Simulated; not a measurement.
**ZnSe: enthalpy against pressure**

ZnSe, P6_3mc, a = 3.999 Å, c = 6.571 Å. This isn't the usual stable structure of the compound. The program: r2SCAN, PAW, 500 eV, Γ-centred 12×12×4 mesh on 4 atoms, Gaussian smearing 0.02 eV; no spin polarisation. Cell and atoms are relaxed at each pressure, and no other structure is tried; the real crystal is known to change phase within this range, so the rows at high pressure are metastable. y is the enthalpy over the state at zero pressure; there V0 = 22.749 Å³/atom. The pressures are the targets, met within 0.02 GPa.

```
P (GPa) y (eV/atom)
   -3.0      -0.4369
    0.0       0.0000
    3.0       0.4170
    8.0            ?
   15.0       1.9496
   30.0       3.6700
   60.0       6.7301
```

Fit y = c1 P + c2 P² + c3 P³ to the other rows, say what c1 and c2 mean, and predict the missing value.

Least squares on the rows shown. y = 0.14056 P − 0.00074709 P² + 4.5672×10⁻⁶ P³. Since dH/dP = V, c1 is V0: 0.14056 eV/GPa × 160.2 = 22.518 Å³ against 22.749; c2 = −V0/(2B0) gives B0 = 94 GPa, where a Birch–Murnaghan fit to the volumes of the same runs (not shown) gives 65 GPa: a cubic over this range folds the higher terms into c2. Above P = −c2/(3 c3) = 55 GPa the cubic's slope, the volume, would rise with pressure, so the form fails there. At P = 8.0 the fit asked for gives 1.0790 eV/atom. The run gave 1.0780 eV/atom, so the fit is 0.0010 eV/atom too high, within the rms miss on the fitted rows (0.0048 eV/atom).

The mesh isn't the same in all rows (12×12×4, 12×12×6).

Cost: 7 runs of about 8.9 core-minutes in all, on Intel Xeon 6975P-C (Granite Rapids) (shared hosts).